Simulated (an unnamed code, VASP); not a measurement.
This is a calculation of Ag for VASP 6.6.1.

File INCAR:

```
SYSTEM = Ag
PREC = Accurate
ENCUT = 600
EDIFF = 1E-6
ISMEAR = -1
SIGMA = 0.05
LREAL = .False.
LASPH = .True.
NELM = 100
ALGO = Normal
ISIF = 3
LWAVE = .False.
LCHARG = .False.
GGA = RP
IVDW = 13
IBRION = 2
NSW = 60
EDIFFG = -0.01
```

File KPOINTS:

```
regular mesh
0
Gamma
  11 11 11
  0 0 0
```

File POSCAR:

```
Ag
1.0
   -1.6556540000      1.6556540000      1.6556540000
    1.6556540000     -1.6556540000      1.6556540000
    1.6556540000      1.6556540000     -1.6556540000
Ag
1
Direct
    0.0000000000      0.0000000000      0.0000000000
```

Potentials or basis: VASP PAW PBE potentials, release 64 (Ag).

Run with:

```console
$ cat potpaw_PBE.64/Ag/POTCAR > POTCAR
$ mpirun -np 1 vasp_std > vasp.out
```

Q: Translate it to the unnamed code. Potentials there: unnamed-code PAW.

A: As run (the cutoff follows the program's own potentials):

input.yaml

```yaml
crystal:
  lattice:
    - [-1.655654, 1.655654, 1.655654]
    - [1.655654, -1.655654, 1.655654]
    - [1.655654, 1.655654, -1.655654]
  atoms:
    - { symbol: Ag, position: [0.0, 0.0, 0.0] }
hamiltonian:
  xc: rpbe
  pseudopotentials: { kind: paw }
  dispersion: d4
kpoints:
  mp_grid: { grid: [11, 11, 11] }
scf:
  occupations: { method: fermi_dirac, width: 0.05 }
output:
  forces: true
  stress: true
  eigenvalues: true
relax:
  f_tol: 0.01
  max_steps: 40
  cell: { stress_tol: 0.05 }
```

Potentials or basis: unnamed-code PAW.

Run with:

```sh
$ dft run input.yaml --threads 2 --pin off --max-ram 5632MiB --backend cpu --events-out ev --progress --plain --runs-dir out
```

Both were run:

|  | VASP | unnamed code | unnamed code less VASP |
| --- | --- | --- | --- |
| gap on the k mesh at the Fermi level, each at its own relaxed structure (eV) | none | none | - |
| relaxed volume (Å³/atom) | 17.06 | 17.09 | +0.026 |
| relaxed cell length with the largest relative difference (Å) | 2.809 | 2.811 | +0.0015 |
| energy change over the relaxation (meV/atom) | -20 | -19 | +1.0 |

A gap of «none» marks a metal or a gap that the smearing closes. The two sets of potentials don't hold the same shells in valence.

Caveats: pairwise dispersion overbinds metals, which lowers pressure and volume; the PAW data sets were made with another functional, which shifts forces and pressure a little (VASP); the plane-wave basis is chosen anew once the cell has moved, so the energies of steps on either side of that aren't comparable (unnamed code); the PAW data sets come from PBE, with cores solved anew for the run's functional, which leaves a small shift of forces and pressure (unnamed code).

Run times:

|  | VASP | unnamed code |
| --- | --- | --- |
| wall time | not given | 3.1 s |
| run on | 1 core | 2 threads |
| processor | AMD EPYC 9R45 (Zen 5) | Arm Neoverse V1 |
| launch command | `mpirun -np 1 vasp_std > vasp.out` | `dft run input.yaml --threads 2 --pin off --max-ram 5632MiB --backend cpu --events-out ev --progress --plain --runs-dir out` |

Each time is that of a single run on a host shared with other jobs, which can slow it. The unnamed code's time covers its whole relaxation, of 5 steps. The unnamed code was a development build. These times show the scale of the cost.
